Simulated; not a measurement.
**GaSb: a vibration from a frozen displacement**

Level of theory: DFT r2SCAN, scalar-relativistic, plane waves, PAW. The runs took a 500 eV cutoff, a Γ-centred 10×10×10 mesh and Gaussian smearing (0.05 eV). Spin–orbit coupling is left out, which matters for the heavy elements here. No spin polarisation. Energies are free energies at this smearing, counted from the undisturbed cell; pressure is positive in compression.

Reference structure (as given, not relaxed at this level; it stands at 0.4 GPa):

```yaml
crystal:
  lattice:
    - [0.00000, 3.05900, 3.05900]
    - [3.05900, 0.00000, 3.05900]
    - [3.05900, 3.05900, 0.00000]
  atoms:
    - { symbol: Ga, position: [0.00000, 0.00000, 0.00000] }
    - { symbol: Sb, position: [0.75000, 0.75000, 0.75000] }
```

Every Ga atom is moved by x along the Cartesian unit vector (0.000, 0.000, 1.000); the cell and all other atoms stay fixed. The cell's volume is 57.25 Å³; the moved atoms weigh 69.723 u together and the others 121.760 u. Some rows repeat others by symmetry and weren't run.

```
  x (Å)  ΔE (meV/cell) total force on the moved atoms along the move (eV/Å) pressure (GPa)
-0.1000          41.17                                                0.8203          0.5828
-0.0875          31.55                                                0.7190          0.5351
-0.0750          23.19                                                0.6172          0.4939
-0.0625          16.12                                                0.5150          0.4590
-0.0500          10.32                                                0.4124          0.4304
-0.0375           5.81                                                0.3096          0.4082
-0.0250           2.58                                                0.2065          0.3923
-0.0125           0.65                                                0.1033          0.3828
 0.0000           0.00                                                0.0000          0.3796
 0.0125           0.65                                               -0.1033          0.3828
 0.0250           2.58                                               -0.2065          0.3923
 0.0375           5.81                                               -0.3096          0.4082
 0.0500          10.32                                               -0.4124          0.4304
 0.0625          16.12                                               -0.5150          0.4590
 0.0750          23.19                                               -0.6172          0.4939
 0.0875          31.55                                               -0.7190          0.5351
 0.1000          41.17                                               -0.8203          0.5828
```

Problem. What frequency belongs to this motion?

Solution. The force constant is k = −dF/dx = 8.264 eV/Å², from the parabola through x = -0.0125, 0 and 0.0125. In every cell the moved atoms swing against the rest, so the mass is μ = m₁m₂/(m₁ + m₂) = 44.335 u, and ν̃ = 521.5 cm⁻¹ × √(|k|/μ) = 225 cm⁻¹. To first order in x, and within 1 %, the force on every atom lies along the move and, within each of the two groups, in proportion to the atom's mass, so this is itself a mode at the zone centre of this cell, taken without macroscopic field (the transverse frequency in a polar insulator).

Problem. How far does the harmonic law reach?

Solution. At x = -0.100 Å, kx²/2 = 41.32 meV against the computed 41.17 meV (-0.4 %): the well is still close to harmonic there.

Problem. The pressure changes with x². What does that say about the frequency under compression?

Solution. With E = k(V)x²/2, k ∝ V^(−2γ) and x scaling with the cell as V^(1/3), P − P0 = −∂E/∂V = (2γ − 2/3) ΔE/V. At x = 0.0250 Å, V(P − P0) = 57.25 × 0.01270 / 160.2 eV = 4.54 meV and ΔE = 2.58 meV, so γ = 1/3 + V(P − P0)/(2ΔE) = 1.21. This is the Grüneisen parameter of the motion under uniform scaling of the cell: shrinking the cell evenly by 1 % in volume raises the frequency by about 1.21 %.

Time and hardware: 9 of the runs behind this (r2SCAN single point; inputs of 2 atoms) needed 27 to 43 s of wall time each (median 36 s), on one thread of Intel Xeon at 2.5 GHz (Skylake/Cascade Lake) or Intel Xeon at 2.7 GHz. Launch command: `dft run input.yaml --threads 1 --pin off --max-ram 2560MiB --backend cpu --events-out ev --progress --plain --runs-dir out`. The hosts were shared, so the times are rough. The program was a development build.
